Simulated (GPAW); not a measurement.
The system is GaSb.

```
CELL_PARAMETERS angstrom
0.00000 3.05900 3.05900
3.05900 0.00000 3.05900
3.05900 3.05900 0.00000
ATOMIC_POSITIONS crystal
Sb 0.75000 0.75000 0.75000
Ga 0.00000 0.00000 0.00000
```

- Program: GPAW 26.7.0
- Task: relaxation of cell and atoms
- Functional: BLYP
- Potentials or basis: PAW data sets generated in the run's folder for this functional
- Cutoff: 600 eV
- Basis: pw
- k mesh: 8 × 8 × 8
- Occupations: fermi-dirac, width 0.05 eV
- Spin: no spin polarisation

At the start: pressure 5.2 GPa; volume 28.62 Å³/atom.

Where does the relaxation end?

Over 5 steps the energy falls by 48.5 meV/atom and the volume is 31.92 Å³/atom (+11.5 %); space group F-43m (No. 216, to 0.05 Å).

The path:
| step | energy change (eV) | largest force (eV/Å) | pressure (GPa) | volume (Å³) |
| --- | --- | --- | --- | --- |
| 1 | 0.0000 | 0.0000 | 5.20 | 57.25 |
| 2 | -0.0333 | 0.0000 | 4.05 | 58.40 |
| 3 | -0.0958 | 0.0000 | 0.46 | 63.06 |
| 4 | -0.0970 | 0.0000 | 0.06 | 63.74 |
| 5 | -0.0970 | 0.0000 | 0.00 | 63.84 |

Final structure:
```
Sb Ga
1.0
     0.00000    3.17208    3.17208
     3.17208    0.00000    3.17208
     3.17208    3.17208    0.00000
Sb Ga
1 1
Cartesian
  4.7581 4.7581 4.7581
  0.0000 0.0000 0.0000
```

Caveat: the real-space grid changes only in steps as the cell moves; the volume moved by +12 % from the deposited cell, more than functionals usually miss.

Timing: the BLYP cell relaxation behind this (2 atoms in its input) needed 68 s of wall time on one thread of Arm Neoverse V2. The host was shared with other jobs.
